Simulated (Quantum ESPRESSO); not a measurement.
The system is TiAu.

```
CELL_PARAMETERS angstrom
3.25400 0.00000 0.00000
0.00000 3.25400 0.00000
0.00000 0.00000 3.25400
ATOMIC_POSITIONS crystal
Au 0.00000 0.00000 0.00000
Ti 0.50000 0.50000 0.50000
```

Measurements of this composition are mostly on another form, of space group No. 51.

```yaml
Program: Quantum ESPRESSO 7.5
Task: single point
Functional: PBE
Potentials_or_basis: SSSP 1.3 efficiency PBE
Cutoff: 816 eV
Density_cutoff: 5987 eV
k_mesh: 8 × 8 × 8
Occupations: fermi-dirac, width 0.05 eV
Spin: no spin polarisation
```

On this cell: pressure 0.8 GPa; largest force zero by symmetry; band gap on the k mesh none (metal or under the smearing width).

The same run follows on a disturbed copy (atoms moved at random, drawn with an rms of 0.05 Å):

```xyz
2
Lattice="3.2540 0.0000 0.0000 0.0000 3.2540 0.0000 0.0000 0.0000 3.2540" Properties=species:S:1:pos:R:3 pbc="T T T"
Au    0.0138   -0.0448    0.0241
Ti    1.6522    1.6364    1.6327
```

Question: What does the disturbed cell give?

Answer: The energy (extrapolated to zero smearing) moves by +2.3 meV/atom; pressure 1.0 GPa; largest force 0.159 eV/Å; band gap on the k mesh none (metal or under the smearing width).

Forces in eV/Å, atoms in the order of the input:
```
Au   0.031  0.147 -0.051
Ti  -0.031 -0.147  0.051
```

Stress tensor (GPa, compression positive):
```
 0.98  0.03 -0.01
 0.03  0.94 -0.05
-0.01 -0.05  0.97
```

Timing: of two timed runs behind this (PBE single point; inputs of 2 atoms), the shorter took 28 s of wall time and the longer 2.5 min, on one thread of Arm Neoverse V2. Launch command: `OMP_NUM_THREADS=1 pw.x -in pw.in > pw.out`. The hosts were shared with other jobs, which can slow a run.
